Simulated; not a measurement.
**LiPd (P-6m2): electronic heat capacity and spin susceptibility from the density of states**

The calculation used DFT r2SCAN, scalar-relativistic, plane waves, PAW.

Cutoff 500 eV; k points 18×18×10 on the computed 2-atom cell (Γ-centred); Gaussian smearing, width 0.10 eV; no spin polarisation.

Relaxed cell: P-6m2, a = 2.773 Å, b = 2.773 Å, c = 4.123 Å, α = 90.00°, β = 90.00°, γ = 120.00°, 2 atoms in the primitive cell. Whether it is the stable form of this composition wasn't checked.

The density of states at the Fermi level is 0.443 states/eV in the cell of 2 atoms (1 formula unit; both spins, tetrahedra on a 27×27×15 mesh).

Task: What Sommerfeld coefficient and Pauli susceptibility does this give?

Result: Per formula unit N(E_F) = 0.443 states/eV. γ = (π²/3) k_B² N(E_F) N_A = 2.357 mJ/(mol K²) per state/eV, so γ = 1.0 mJ/(mol K²), a mole of formula units. χ_P = μ_B² N(E_F) N_A = 3.23×10⁻⁵ emu/mol per state/eV gives 1.4×10⁻⁵ emu/mol. This is the bare band result: a measured γ of the same phase is as a rule larger by a factor 1 + λ from phonons and spin fluctuations, the spin part of χ is larger by the Stoner factor, and a measured χ also holds orbital and core terms. N(E_F) at one energy is sensitive to the mesh where the density of states has sharp peaks.

Cost: 1 run of about 0.85 core-minutes, on Intel Xeon Platinum 8488C (Sapphire Rapids) (shared hosts).